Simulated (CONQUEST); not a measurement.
## Pb under changes of volume

One of the cells (30.323 Å³/atom); the others are scaled copies at fixed shape and fractional positions:

```xyz
2
Lattice="3.5002 0.0000 0.0000 0.0000 3.5002 0.0000 0.0000 0.0000 4.9500" Properties=species:S:1:pos:R:3 pbc="T T T"
Pb    0.0000    0.0000    0.0000
Pb    1.7501    1.7501    2.4750
```

* Program: CONQUEST 1.3
* Functional: PBEsol
* Potentials or basis: PseudoDojo NC PBEsol, DZP, grid of 36 × 36 × 48 points
* k mesh: 8 × 8 × 6
* Occupations: fermi-dirac, width 0.05 eV
* Spin: no spin polarisation

| volume (Å³/atom) | energy over the lowest point (meV/atom) | pressure (GPa) |
| --- | --- | --- |
| 28.503 | ? | ? |
| 29.110 | 7.49 | 2.2 |
| 29.716 | 1.65 | 0.9 |
| 30.323 | 0.00 | 0.2 |
| 30.929 | 0.33 | -0.5 |
| 31.535 | 4.17 | -1.4 |
| 32.142 | 11.27 | -2.2 |

Problem. What does the run at 28.503 Å³/atom give?

Solution. Energy over the lowest point 18.27 meV/atom; pressure 3.7 GPa.

Worked out: A Birch-Murnaghan fit of order 3 (a polynomial in V^(-2/3)) to the other rows has its minimum at 30.47 Å³/atom with B0 = V·E''(V) = 41 GPa (rough, since the energies scatter). It gives 15.93 meV/atom at 28.503 Å³/atom, against the run's 18.27, and -dE/dV = 2.7 GPa, against 3.7.

Energies are extrapolated to zero smearing.

Caveats: the basis of atomic orbitals isn't converged, which shifts pressures, moduli and gaps; the run breaks the cell's symmetry a little (some runs).

Timing: 7 timed runs behind this (PBEsol equation of state) took 28 to 34 s of wall time each (median 31 s), on one thread of Intel Xeon Platinum 8488C (Sapphire Rapids). Launch command: `OMP_NUM_THREADS=1 Conquest`. The hosts were shared, so the times are rough.
